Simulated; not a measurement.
# Density of states of NiCl₂

```cif
data_structure
_symmetry_space_group_name_H-M 'R-3m:H'
_symmetry_Int_Tables_number 166
_cell_length_a 3.4830
_cell_length_b 3.4830
_cell_length_c 17.4000
_cell_angle_alpha 90.000
_cell_angle_beta 90.000
_cell_angle_gamma 120.000
_cell_volume 182.80
loop_
_atom_site_label
_atom_site_type_symbol
_atom_site_symmetry_multiplicity
_atom_site_Wyckoff_symbol
_atom_site_fract_x
_atom_site_fract_y
_atom_site_fract_z
_atom_site_occupancy
Ni1 Ni 3 a 0.00000 0.00000 0.00000 1
Cl1 Cl 6 c 0.00000 0.00000 0.25510 1
```

The runs use the primitive cell with vectors (1.742, 1.005, 5.800), (-1.742, 1.005, 5.800), (0.000, -2.011, 5.800) Å, to which the k mesh refers.

The cell is COD entry 2310380, as deposited and not checked against the literature; nothing was relaxed.

Semilocal functionals without U often leave such compounds metallic or with too small a gap, and the real magnetic order may differ.

Other magnetic orders may lie lower; this is the state that the run reached.

Level of theory: DFT, PBE, all-electron LAPW, scalar-relativistic.

Numerical set-up: a Γ-centred 12×12×12 k mesh, Fermi–Dirac smearing of 0.08 eV, basis error target 0.5 meV/atom, spin-polarised from start moments Ni1 1.5 μB, ending with a cell moment of 2.00 μB.

Question: Which of the resolved shells contributes most in the top eV of the valence band?

Answer: Ni 3d, with 71 % of all states there; Cl 3p follows with 28 %.

Question: Where is the centre of the filled Ni 3d states between -13 eV and the top of the filled states?

Answer: -1.56 eV from the valence-band top.

Question: Tabulate the density of states.

Answer: States per eV and cell, averaged over 0.4 eV, from -5.5 to 6.7 eV, with energies (bin centres) from the valence-band top; empty bins are left out. The partial columns, the largest 4 alone, are projections on Löwdin-orthogonalised atomic shells (those that the program's projection atoms carry: the occupied ones and, for some elements, an empty d or f shell; other empty shells have no column), summed over atoms of an element and both spins. Weights on diffuse s and p shells depend on that basis and aren't pure angular character.
```
E (eV)  spin-up  spin-down  Cl 3p  Ni 3d  Ni 4s  Cl 3s
  -5.4     0.27       0.01   0.20   0.02   0.05   0.00
  -5.0     1.25       0.66   1.42   0.14   0.31   0.04
  -4.6     2.17       1.40   2.75   0.36   0.32   0.10
  -4.2     1.45       1.89   2.63   0.53   0.08   0.05
  -3.8     3.34       0.77   2.30   1.72   0.03   0.02
  -3.4     1.83       1.03   2.00   0.78   0.03   0.02
  -3.0     1.45       2.26   2.93   0.68   0.02   0.01
  -2.6     1.80       3.45   4.09   1.05   0.02   0.02
  -2.2     1.03       1.93   2.38   0.53   0.01   0.01
  -1.8     1.87       1.16   1.39   1.60   0.02   0.01
  -1.4     4.91       0.43   1.21   4.09   0.02   0.00
  -1.0     1.22       0.44   0.40   1.24   0.01   0.00
  -0.6     2.70       6.14   1.96   6.78   0.03   0.02
  -0.2     2.21       0.93   1.50   1.62   0.00   0.01
   1.0     0.00       0.40   0.08   0.30   0.00   0.00
   1.4     0.00       4.56   1.22   3.27   0.00   0.03
   1.8     0.00       0.04   0.01   0.03   0.00   0.00
   4.6     0.01       0.00   0.00   0.00   0.01   0.00
   5.0     0.15       0.03   0.03   0.00   0.11   0.01
   5.4     0.41       0.22   0.11   0.00   0.36   0.03
   5.8     1.05       0.50   0.30   0.00   0.89   0.07
   6.2     0.88       1.24   0.44   0.01   1.23   0.10
   6.6     0.16       0.59   0.11   0.00   0.30   0.02
```

Timing: the run behind this (3 atoms in its input) took 2.6 min of wall time on one thread (processor not recorded). The program was a development build.
